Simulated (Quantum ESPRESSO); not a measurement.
Crystal: PbO (Litharge).

```
Pb O
1.0
     3.99000    0.00000    0.00000
     0.00000    3.99000    0.00000
     0.00000    0.00000    5.01000
Pb O
2 2
Direct
  0.50000 0.00000 0.76000
  0.00000 0.50000 0.24000
  0.50000 0.50000 0.00000
  0.00000 0.00000 0.00000
```

Program: Quantum ESPRESSO 7.5. Alike in all runs: task band structure; cell as given; smearing fermi-dirac 0.05 eV.

Task: Order these runs on this cell by their pressure, lowest first.
A. level PBE; potentials or basis PseudoDojo 0.4 FR PBE standard; spin SOC, no magnetisation; k mesh 6 × 6 × 5; cutoff (eV) 1143; SCF threshold 8e-10 Ry
B. level r2SCAN; potentials or basis SG15 PBE 1.2; spin off; k mesh 6 × 6 × 5; cutoff (eV) 1197; SCF threshold 1e-08 Ry; symmetry off
C. level LDA; potentials or basis PseudoDojo 0.4.1 SR LDA standard; spin off; k mesh 7 × 7 × 6; cutoff (eV) 1143; SCF threshold 8e-10 Ry; form of the LDA correlation PW92

Result: C (-3.3 GPa), B (-0.5 GPa), A (3.4 GPa).

Caveats: the potentials were made for another functional, which shifts forces and pressure (some runs).

Not every run made on this cell is shown here.

Timing: 3 timed runs behind this (inputs of 4 atoms) took 2.5 to 8.4 min of wall time each, on 1 to 4 threads or MPI ranks of various Intel Xeon processors. The hosts were shared with other jobs.
